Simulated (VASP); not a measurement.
Here is a VASP 6.6.1 calculation.

File INCAR:

```
  ALGO = Normal
  EDIFF = 1E-6
  ENCUT = 520
  GGA = PE
  ISIF = 2
  ISMEAR = 0
  LASPH = T
  LCHARG = T
  LELF = T
  LREAL = F
  LVHAR = T
  LWAVE = F
  NBANDS = 19
  NELM = 100
  PREC = Accurate
  SIGMA = 0.05
```

The input KPOINTS:

```
k-points
0
Gamma
  6 6 8
```

POSCAR

```
CaF2
1.0
    3.7495730000      0.0000000000      0.0000000000
    0.0000000000      3.7495730000      0.0000000000
    0.0000000000      0.0000000000      3.0228940000
Ca F
1 2
Direct
    0.0000000000      0.0000000000      0.5000000000
    0.0133348517      0.5000000000      0.0000000000
    0.5133348517      0.0000000000      0.0000000000
```

Potentials or basis: VASP PAW PBE potentials, release 64 (Ca_sv, F).

Launch:

```bash
$ cat potpaw_PBE.64/Ca_sv/POTCAR potpaw_PBE.64/F/POTCAR > POTCAR
$ mpirun -np 1 vasp_std > vasp.out
```

(1) Estimate the largest force.

(2) Predict the pressure.

Answers

(1) 0.129 eV/Å.

(2) 0.1 GPa.

The PBE single point behind this (3 atoms in its input) took 25 s on one MPI rank of Intel Xeon Platinum 8488C (Sapphire Rapids). The host was shared, so the time is rough.
